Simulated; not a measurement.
Write the native input for the program that does the following.

| Property | Result |
| --- | --- |
| Task | single point |
| Functional | PBE |
| Potentials or basis | built-in PAW |
| Cutoff | 420 eV (not typed: the program's choice for these potentials) |
| k mesh | 10 × 10 × 10 |
| Occupations | fermi-dirac, width 0.05 eV |
| Spin | collinear spin, ferromagnetic start |
| Starting moments | [0.0, 0.0, 0.0, 2.0, 2.0] μB |

TlCo2Se2:

```
Tl Se Co
1.0
    -1.91570    1.91570    6.72005
     1.91570   -1.91570    6.72005
     1.91570    1.91570   -6.72005
Tl Se Co
1 2 2
Direct
  0.98951 0.00397 0.99881
  0.65517 0.64906 0.01047
  0.36077 0.34858 0.00643
  0.25157 0.74182 0.48568
  0.75101 0.25095 0.50848
```

The cell isn't the ideal one: atoms moved at random, drawn with an rms of 0.05 Å.

One way to write it, as run:

input.yaml

```yaml
crystal:
  lattice:
    - [-1.9157, 1.9157, 6.72005]
    - [1.9157, -1.9157, 6.72005]
    - [1.9157, 1.9157, -6.72005]
  atoms:
    - { symbol: Tl, position: [-0.010491, 0.003969, -0.001193] }
    - { symbol: Se, position: [0.655172, 0.649059, 0.010472] }
    - { symbol: Se, position: [0.360769, 0.348575, 0.006426] }
    - { symbol: Co, position: [0.251574, 0.741819, 0.485678], spin: 2.0 }
    - { symbol: Co, position: [0.751013, 0.250946, 0.508482], spin: 2.0 }
hamiltonian:
  xc: pbe
  pseudopotentials: { kind: paw }
magnetization:
  spin_polarized: true
kpoints:
  mp_grid: { grid: [10, 10, 10] }
scf:
  occupations: { method: fermi_dirac, width: 0.05 }
output:
  forces: true
  stress: true
  eigenvalues: true
```

Potentials or basis: built-in PAW.

Run with:

```sh
$ dft run input.yaml --threads 2 --pin off --max-ram 5120MiB --backend cpu --events-out ev --progress --plain --runs-dir out
```

Results of the run:

```json
{
  "Pressure": "0.0 GPa",
  "Largest force": "0.643 eV/Å",
  "Band gap on the k mesh": "none (metal or under the smearing width)",
  "Net moment": "1.87 μB per cell",
  "Absolute moment": "1.97 μB per cell",
  "Site moments": "Tl +0.03; Se +0.03, +0.02; Co +0.83, +0.84 μB"
}
```

Run time: 9.3 min on 2 threads of Intel(R) Xeon(R) Processor @ 2.70GHz (shared host), peak memory 3 GiB.
